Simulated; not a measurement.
PbO (Litharge):

```
CELL_PARAMETERS angstrom
3.99000 0.00000 0.00000
0.00000 3.99000 0.00000
0.00000 0.00000 5.01000
ATOMIC_POSITIONS crystal
Pb 0.50000 0.00000 0.76000
Pb 0.00000 0.50000 0.24000
O 0.50000 0.50000 0.00000
O 0.00000 0.00000 0.00000
```

Base run:

| Quantity | Value |
| --- | --- |
| Program | unnamed code |
| Functional | PBE0 |
| Potentials or basis | built-in PAW |
| Cutoff | 420 eV (not typed: the program's choice for these potentials) |
| k mesh | 4 × 4 × 3 |
| Occupations | fermi-dirac, width 0.05 eV |
| Spin | no spin polarisation |

Its results: band gap on the k mesh 2.46 eV, indirect (least direct gap 3.91 eV); pressure -0.9 GPa; largest force 0.651 eV/Å.

Question: The run is repeated on the same cell with these changes: functional from PBE0 to HF. What comes out?

Answer: Band gap on the k mesh 6.96 eV, indirect (least direct gap 9.31 eV); pressure -0.9 GPa; largest force 1.334 eV/Å.

Caveats: spin-orbit coupling is left out, which as a rule narrows the gap of such compounds by several tenths of an eV; the PAW data sets come from PBE, with cores solved anew for the run's functional, which leaves a small shift of forces and pressure; the thresholds are loose for stress; forces of over 1 eV/Å show positions far from the minimum, so gaps and moduli don't describe the material at rest (some runs).

Wall-clock times with 4 atoms in the input: PBE0 band structure, 8.9 min; HF band structure, 13 min. They ran on 2 threads of Intel Xeon at 2.5 GHz (Skylake/Cascade Lake). Launch command: `dft run input.yaml --threads 2 --pin off --max-ram 5632MiB --backend cpu --events-out ev --progress --plain --runs-dir out`. Each time covers all that its run computed. The hosts were shared, so the times are rough. The program was a development build.
